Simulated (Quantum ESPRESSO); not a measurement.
Runs of Quantum ESPRESSO 7.5 on CuO (Tenorite). The structure is monoclinic, space group Cc (No. 9). Conventional cell: a = 4.689 Å, b = 3.427 Å, c = 5.132 Å, α = 90.00°, β = 99.65°, γ = 90.00°. Around Cu (site symmetry 1) lie 4 O at 1.91 to 2.02 Å. Around O (site symmetry 1) lie 4 Cu at 1.91 to 2.02 Å. 

| task | level | potentials or basis | cell | k mesh | cutoff (eV) | SCF threshold | form of the LDA correlation | symmetry | gap on the mesh (eV) | pressure (GPa) | largest force (eV/Å) |
| --- | --- | --- | --- | --- | --- | --- | --- | --- | --- | --- | --- |
| single point | PBEsol | GBRV 1.5 PBEsol | atoms moved at random, drawn with an rms of 0.05 Å | 10 × 10 × 5 | 762 | 8e-10 Ry | - | - | none | -1.3 | 1.58 |
| band structure | LDA | GBRV 1.5 LDA | as given | 10 × 10 × 5 | 762 | 8e-10 Ry | PZ81 | - | none | (a) | 0.79 |
| band structure | r2SCAN | SG15 PBE 1.2 | as given | 7 × 7 × 4 | 1197 | 1e-08 Ry | - | off | none | -0.9 | 0.79 |
| single point | PBEsol | GBRV 1.5 PBEsol | as given | 10 × 10 × 5 | 762 | 8e-10 Ry | - | - | none | -2.2 | 0.76 |
| band structure | PBEsol | GBRV 1.5 PBEsol | as given | 10 × 10 × 5 | 762 | 8e-10 Ry | - | - | none | -2.2 | 0.76 |

Alike in all rows: no spin polarisation; smearing fermi-dirac 0.05 eV.

Problem. Fill in the values left out.

Solution. (a) -8.7.

Caveats: the run has no spin polarisation; semilocal functionals often make such compounds metallic where correlation or magnetic order opens a gap, which also shifts bond lengths; the potentials were made for another functional, which shifts forces and pressure (some runs).

A gap of «none» marks a metal or a gap under the smearing width.

Wall-clock times with 4 atoms in the input: PBEsol band structure, 2.3 min; LDA band structure, 2.3 min; PBEsol single point (2 runs), 83 s to 3.5 min each; r2SCAN band structure, 9.7 min. They ran on 2 MPI ranks of Arm Neoverse V1 or Arm Neoverse V2. Each time covers all that its run computed. The hosts were shared, so the times are rough.
